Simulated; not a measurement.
Runs of the program on MgAu. Symmetry: Pm-3m, No. 221, cubic system. The conventional cell has a = 3.259 Å, b = 3.259 Å, c = 3.259 Å, α = 90.00°, β = 90.00°, γ = 90.00°. Au (site symmetry m-3m) is surrounded by 8 Mg at 2.82 Å. Mg (site symmetry m-3m) is surrounded by 8 Au at 2.82 Å.

```tsv
level	cutoff (eV)	gap on the mesh (eV)	pressure (GPa)	relaxed volume (Å³/atom)
revPBE	420	none	0.0	(b)
LDA	420	none	0.0	16.74
r2SCAN	500	none	0.0	(a)
BLYP	420	none	0.0	19.02
RPBE	420	none	0.0	18.75
PBEsol	420	none	0.0	17.36
```

Alike in all rows: task relaxation of cell and atoms; potentials or basis built-in PAW; no spin polarisation; cell relaxed; k mesh 8 × 8 × 8; smearing fermi-dirac 0.05 eV.

Question: Estimate the missing entries.

Answer: (a) 17.57; (b) 18.60.

Caveats: the plane-wave basis is chosen anew once the cell has moved, so the energies of steps on either side of that aren't comparable; the PAW data sets come from PBE, with cores solved anew for the run's functional, which leaves a small shift of forces and pressure.

A k mesh can miss the band edges, and the runs leave out spin-orbit coupling on Au.

A gap of «none» marks a metal or a gap under the smearing width.

Runs at the PBE level aren't shown here.

Wall time of the runs with 2 atoms in the input: PBEsol cell relaxation, 3.3 s; LDA cell relaxation, 4.3 s; revPBE cell relaxation, 4.5 s; RPBE cell relaxation, 4.6 s; BLYP cell relaxation, 5.9 s; r2SCAN cell relaxation, 7.2 s. They ran on 2 threads of Arm Neoverse V1. This isn't a like-for-like benchmark. The hosts were shared, and the program was a development build.
